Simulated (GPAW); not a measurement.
The system is TaSeS.

```
Ta Se S
1.0
     3.43333    0.00000    0.00000
    -1.71666    2.97335    0.00000
     0.00000    0.00000    6.39995
Ta Se S
1 1 1
Direct
  0.00000 0.00000 0.01060
  0.66667 0.33333 0.74391
  0.33333 0.66667 0.24549
```

The cell comes from a database or a generator and needn't be the stable form of this composition.

Base run:

- Program: GPAW 26.7.0
- Functional: PBEsol
- Potentials or basis: PAW data sets generated in the run's folder for this functional
- Cutoff: 600 eV
- Basis: pw
- k mesh: 9 × 9 × 4
- Occupations: fermi-dirac, width 0.05 eV
- Spin: no spin polarisation
- Hubbard terms: Ta d U = 8 eV

Its results: pressure 2.8 GPa; largest force 0.230 eV/Å.

**Question.** The run is repeated on the same cell with these changes: hubbard terms from Ta d U = 8 eV to none. What comes out?

**Answer.** Pressure -4.2 GPa; largest force 0.400 eV/Å.

Caveats: this functional lacks dispersion, which binds the layers, so the pressure and a relaxed spacing across them are unreliable; U without spin polarisation on a metal has little footing (some runs).

Not every run made on this cell is shown here.

Wall-clock times with 3 atoms in the input: PBEsol band structure, 1.7 min; PBEsol+U band structure, 2.1 min. They ran on one thread of Arm Neoverse V1. This isn't a like-for-like benchmark. The hosts were shared with other jobs, which can slow a run.
